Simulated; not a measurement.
## BiPt: course of a relaxation

Theory: DFT r2SCAN, scalar-relativistic, plane waves, PAW. Run with 500 eV cutoff, 12×12×8 k-mesh, Gaussian smearing of 0.10 eV, no spin polarisation.

What was changed in SbPt: Sb → Bi on all its sites, cell and atoms relaxed.

Spin–orbit coupling is left out, which can shift energies with elements as heavy as these.

Command:

```bash
dft run input.yaml --threads 1 --pin off --max-ram 2560MiB --backend cpu --events-out ev --progress --plain --runs-dir out
```

Input:

```yaml
crystal:
  lattice:
    - [4.274431549, 0.0, 0.0]
    - [-2.1372157745, 3.7017663082, 0.0]
    - [0.0, 0.0, 5.6412994104]
  atoms:
    - { symbol: Bi, position: [0.3333333333, 0.6666666667, 0.25] }
    - { symbol: Bi, position: [0.6666666667, 0.3333333333, 0.75] }
    - { symbol: Pt, position: [0.0, 0.0, 0.0] }
    - { symbol: Pt, position: [0.0, 0.0, 0.5] }
basis:
  ecutwfc: 500
kpoints:
  mp_grid: { grid: [12, 12, 8] }
hamiltonian:
  xc: r2scan
scf:
  occupations: { method: gaussian, width: 0.1 }
output:
  forces: true
  stress: true
  eigenvalues: true
relax:
  adjacent_minimum: "off"
  f_tol: 0.01
  max_steps: 60
  cell: { stress_tol: 0.1 }
```

F is the free energy. Steps run on the plane waves of an earlier cell, but the last one, and at times one on the way, on a freshly chosen basis, so a repeated geometry can differ a little in energy.

At step 2 the energy rises: a step can overshoot before the optimiser corrects it.

Steps:

| step | F − F(1) (eV) | largest force component (eV/Å) | V (Å³/atom) | P (GPa) |
| --- | --- | --- | --- | --- |
| 1 | 0.0000 | 0.000 | 22.315 | 3.68 |
| 2 | 0.0440 | 0.000 | 24.355 | -5.81 |
| 3 | -0.0629 | 0.000 | 22.964 | 0.20 |
| 4 | -0.0629 | 0.000 | 23.012 | -0.05 |
| 5 | -0.0629 | 0.000 | 23.004 | 0.00 |
| 6 | -0.0639 | 0.000 | 23.004 | 0.01 |

Relaxed structure:

```
CELL_PARAMETERS angstrom
4.37961 0.00000 0.00000
-2.18980 3.79285 0.00000
0.00000 0.00000 5.53935
ATOMIC_POSITIONS crystal
Bi 0.33333 0.66667 0.25000
Bi 0.66667 0.33333 0.75000
Pt 0.00000 0.00000 0.00000
Pt 0.00000 0.00000 0.50000
```

Symmetry: P6_3/mmc, No. 194, hexagonal system. The conventional cell has a = 4.380 Å, b = 4.380 Å, c = 5.539 Å, α = 90.00°, β = 90.00°, γ = 120.00°. Bi (site symmetry -6m2) has 6 Pt at 2.88 Å as nearest neighbours. Around Pt (site symmetry -3m) lie 2 Pt at 2.77 Å and 6 Bi at 2.88 Å.

The run converged. Time: 110 s on 1 thread of Intel(R) Xeon(R) 6975P-C (Granite Rapids), on a shared host, peak memory 0.81 GiB.